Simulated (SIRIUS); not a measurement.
AlP under changes of volume

One of the cells (20.651 Å³/atom); the others are scaled copies at fixed shape and fractional positions:

```
P Al
1.0
     0.00000    2.74355    2.74355
     2.74355    0.00000    2.74355
     2.74355    2.74355    0.00000
P Al
1 1
Direct
  0.75000 0.75000 0.75000
  0.00000 0.00000 0.00000
```

* Program: SIRIUS 7.12.0
* Functional: PBE
* Potentials or basis: all-electron FP-LAPW
* Cutoff: 179 eV
* Basis: apw+lo standard
* k mesh: 8 × 8 × 8
* Occupations: fermi-dirac, width 0.05 eV
* Spin: no spin polarisation

| volume (Å³/atom) | energy over the lowest point (meV/atom) | gap on the mesh (eV) |
| --- | --- | --- |
| 19.031 | 48.62 | 1.44 |
| 19.436 | ? | ? |
| 19.841 | 13.91 | 1.53 |
| 20.651 | 0.20 | 1.61 |
| 21.056 | 0.00 | 1.65 |
| 21.461 | 3.60 | 1.68 |

Question: What does the run at 19.436 Å³/atom give?

Answer: Energy over the lowest point 28.39 meV/atom; gap on the mesh 1.49 eV.

Worked out: A Birch-Murnaghan fit of order 3 (a polynomial in V^(-2/3)) to the other rows has its minimum at 20.87 Å³/atom with B0 = V·E''(V) = 82 GPa and B' = 4.3. It gives 28.35 meV/atom at 19.436 Å³/atom, against the run's 28.39. A straight line through the other rows of the gap, of slope 2.01 eV per unit of ln V, gives 1.49 eV, against the run's 1.49.

Energies are extrapolated to zero smearing.

A mesh can miss the band edges.

Run times: 6 timed runs behind this (PBE equation of state; inputs of 2 atoms) took 33 to 37 s of wall time each (median 35 s), on one thread of Arm Neoverse V1. The hosts were shared with other jobs.
